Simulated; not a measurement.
YbSe:

```
CELL_PARAMETERS angstrom
0.00000 2.93350 2.93350
2.93350 0.00000 2.93350
2.93350 2.93350 0.00000
ATOMIC_POSITIONS crystal
Yb 0.00000 0.00000 0.00000
Se 0.50000 0.50000 0.50000
```

* Program: an electronic-structure code
* Task: relaxation of cell and atoms
* Functional: r2SCAN
* Potentials or basis: built-in PAW
* Cutoff: 500 eV (not typed: the program's choice for these potentials)
* k mesh: 8 × 8 × 8
* Occupations: fermi-dirac, width 0.05 eV
* Spin: collinear spin, ferromagnetic start
* Starting moments: [1.0, 0.0] μB

At the start: volume 25.24 Å³/atom.

Task: How do energy, volume and symmetry change on relaxing?

Result: It ends after 4 steps and the volume is 24.70 Å³/atom (-2.2 %); space group Fm-3m (No. 225, to 0.05 Å); moment 0.00 μB per cell.

Step by step:
```csv
step,energy change (eV),largest force (eV/Å),volume (Å³)
1,0.0000,0.0000,50.49
2,-0.0035,0.0000,48.86
3,-0.0044,0.0000,49.39
4,-0.0043,0.0000,49.39
```

Final structure:
```
Yb Se
1.0
     0.00000    2.91208    2.91208
     2.91208    0.00000    2.91208
     2.91208    2.91208    0.00000
Yb Se
1 1
Direct
  0.00000 0.00000 0.00000
  0.50000 0.50000 0.50000
```

Caveat: the magnetic or orbital state may not be the lowest; the plane-wave basis is chosen anew once the cell has moved, so the energies of steps on either side of that aren't comparable; without U or exact exchange the f levels are misplaced, which can shift volumes; the PAW data sets come from PBE, with cores solved anew for the run's functional, which leaves a small shift of forces and pressure; the starting moments weren't kept.

Timing: the r2SCAN cell relaxation behind this (2 atoms in its input) took 17 s (wall time) on 2 threads of Intel Xeon 6975P-C (Granite Rapids), with a peak memory of 0.62 GiB. Command: `dft run input.yaml --threads 2 --pin off --max-ram 5632MiB --backend cpu --events-out ev --progress --plain --runs-dir out`. The host was shared, and the program was a development build.
